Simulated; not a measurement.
## Mn$_{2}$B (Ibam) at 2 levels of theory

One geometry, relaxed with PBE; plane waves with PAW potentials, scalar-relativistic. Collinear spin, ending at 0.0 μB a primitive cell. Gaps are the least over mesh and band path; pressure is positive in compression.

Space group Ibam (No. 72). a = 5.065 Å, b = 5.065 Å, c = 4.141 Å, α = 90.00°, β = 90.00°, γ = 90.00°
| atom | site | symmetry | x | y | z |
| --- | --- | --- | --- | --- | --- |
| Mn | 8j | ..m | 0.6588 | 0.1615 | 0.0000 |
| B | 4a | 222 | 0.5000 | 0.5000 | 0.2500 |

```tsv
level	cutoff (eV)	k mesh	gap (eV)	pressure (GPa)	largest moment (μB)
PBE	420	12×12×12	0	0.0	0.82
```

Q: What comes out on the same cell with PBEsol?

A:
| level | cutoff (eV) | k mesh | gap (eV) | pressure (GPa) | largest moment (μB) |
| --- | --- | --- | --- | --- | --- |
| PBEsol | 420 | 12×12×12 | 0 | -10.3 | 0.70 |

It was relaxed from a cell as deposited in COD.

Timing: 3 of the runs behind this (inputs of 6 atoms) needed 4.2 to 5.7 min of wall time each, on one thread of Intel Xeon 6975P-C (Granite Rapids). The hosts were shared with other jobs. The program was a development build.
